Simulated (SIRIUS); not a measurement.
Ge in SIRIUS: the effect of target pressure

The system is Ge.

```
CELL_PARAMETERS angstrom
4.00068 0.00000 0.00000
2.00034 3.46469 0.00000
2.00034 1.15490 3.26654
ATOMIC_POSITIONS crystal
Ge 0.75000 0.75000 0.75000
Ge 0.50000 0.50000 0.50000
```

Alike in all runs:

* Program: SIRIUS 7.12.0
* Task: relaxation of cell and atoms
* Functional: PBE
* Potentials or basis: PseudoDojo 0.4.1 PBE standard (scalar relativistic)
* Cutoff: 1078 eV
* Density cutoff: 4311 eV
* k mesh: 4 × 4 × 4
* Occupations: fermi-dirac, width 0.05 eV
* Spin: no spin polarisation

Each run relaxes the cell or the atoms first.

```tsv
target pressure	relaxed volume (Å³/atom)	gap on the mesh (eV)
0 GPa	24.43	none
5 GPa	?	?
10 GPa	21.16	0.39
20 GPa	19.52	0.50
30 GPa	18.36	0.37
```

What does the run with target pressure 5 GPa give?

Relaxed volume 22.36 Å³/atom; gap on the mesh 0.15 eV.

Worked out: In Murnaghan's law V^(-B') rises as a straight line in P. The other rows fit best with B' = 4.8, V0 = 24.41 Å³/atom and B0 = 49 GPa, which gives 22.48 Å³/atom at 5 GPa, against the run's 22.36.

Caveats: all runs use coarse meshes; the volume moved by over 15 % (some runs).

A k mesh can miss the band edges.

A gap of «none» marks a metal or a gap under the smearing width.

Cost: 5 timed runs behind this (PBE cell relaxation; inputs of 2 atoms) took 15 to 26 s of wall time each (median 24 s), on 4 threads of Intel Xeon 6975P-C (Granite Rapids). The hosts were shared, so the times are rough.
